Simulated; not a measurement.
**K: energy from the work of forces and stress**

```
CELL_PARAMETERS angstrom
3.70100 -5.52400 0.00000
3.70100 5.52400 0.00000
0.00000 0.00000 8.36700
ATOMIC_POSITIONS crystal
K 0.50000 0.00000 0.25000
K 0.00000 0.50000 0.75000
K 0.00000 0.50000 0.25000
K 0.50000 0.00000 0.75000
K 0.00000 0.00000 0.00000
```

The calculation used DFT PBE, scalar-relativistic, plane waves, PAW.

Settings: cutoff 420 eV, Γ-centred mesh 6×6×4 on the computed 5-atom cell, Gaussian smearing of 0.10 eV; no spin polarisation.

At the start the stress (GPa, compression positive, xx yy zz yz xz xy) is 2.32 0.73 1.17 0.00 0.00 0.00 and the forces (eV/Å) are K1 (0.00, 0.00, 0.24); K2 (0.00, 0.00, -0.24); K3 (0.00, 0.00, 0.24); K4 (0.00, 0.00, -0.24); K5 (0.00, 0.00, 0.00). Each variant moves atoms by u and then strains the cell by ε, so an atom ends at (r + u)(1 + ε); shears are tensor components, each standing twice in ε. The starting volume is 342.12 Å³.

Variant 1: strain (xx yy zz yz xz xy, %) -3.47 -4.88 -3.29 0.95 -0.14 0.82, moves (Å) K1 (-0.035, 0.003, -0.051); K2 (0.083, 0.111, -0.046); K3 (-0.083, -0.111, 0.046); K4 (0.035, -0.003, 0.051). There the stress is 3.40 1.34 2.04 0.13 0.14 -0.12 GPa and the forces (eV/Å) are K1 (-0.04, -0.03, 0.42); K2 (-0.09, -0.02, -0.27); K3 (0.09, 0.02, 0.27); K4 (0.04, 0.03, -0.42); K5 (0.00, 0.00, 0.00).

Variant 2: strain (xx yy zz yz xz xy, %) 5.77 -1.98 1.51 0.00 0.00 0.00, moves (Å) K1 (0.000, 0.000, 0.112); K2 (0.000, 0.000, -0.112); K3 (0.000, 0.000, 0.112); K4 (0.000, 0.000, -0.112). There the stress is 1.50 0.38 0.93 0.00 0.00 0.00 GPa and the forces (eV/Å) are K1 (0.00, 0.00, 0.08); K2 (0.00, 0.00, -0.08); K3 (0.00, 0.00, 0.08); K4 (0.00, 0.00, -0.08); K5 (0.00, 0.00, 0.00).

Variant 3: no strain, moves (Å) K5 (-0.083, 0.364, 0.034). There the stress is 2.40 0.69 1.27 0.01 0.00 -0.01 GPa and the forces (eV/Å) are K1 (-0.14, 0.18, 0.28); K2 (0.12, 0.11, -0.25); K3 (0.12, 0.12, 0.26); K4 (-0.13, 0.17, -0.27); K5 (0.03, -0.57, -0.02).

Variant 4: strain (xx yy zz yz xz xy, %) -1.20 2.82 -5.16 0.00 0.00 0.00, moves (Å) K1 (0.000, 0.000, -0.112); K2 (0.000, 0.000, 0.112); K3 (0.000, 0.000, -0.112); K4 (0.000, 0.000, 0.112). There the stress is 2.73 1.11 1.83 0.00 0.00 0.00 GPa and the forces (eV/Å) are K1 (0.00, 0.00, 0.44); K2 (0.00, 0.00, -0.44); K3 (0.00, 0.00, 0.44); K4 (0.00, 0.00, -0.44); K5 (0.00, 0.00, 0.00).

Problem. Estimate each change of free energy from forces and stresses by the trapezoid rule along the path (r + tu)(1 + tε), t from 0 to 1, and compare with the computed change.

Solution. The derivative of the energy along the path is −F·u(1 + tε) for the atoms and −V σ(1 + tε)⁻¹ : ε for the cell, with F, σ and V taken at t (σ positive in compression; 1 eV/Å³ = 160.2 GPa). Averaging t = 0 and t = 1 gives, in meV per atom:
| variant | work on atoms | work on cell | sum | computed |
| --- | --- | --- | --- | --- |
| 1 | 3.6 | 82.5 | 86.1 | 85.3 |
| 2 | -14.5 | -48.9 | -63.4 | -62.8 |
| 3 | 21.2 | 0.0 | 21.2 | 21.3 |
| 4 | 29.2 | 35.4 | 64.6 | 63.1 |

The rule is exact for a quadratic energy surface and overshoots a term ct³ by c/2, so the difference between the last two columns measures the net anharmonic part along the path (terms of opposite sign can cancel, and the finite basis adds a little): 1 to 2 % here.

This form isn't the element's structure at ambient conditions.

Run times: 5 timed runs behind this (PBE single point; inputs of 5 atoms) needed 20 to 52 s of wall time each (median 24 s), on one thread of Arm Neoverse V1 (where recorded). Some hosts were shared, so the times are rough. The program was a development build.
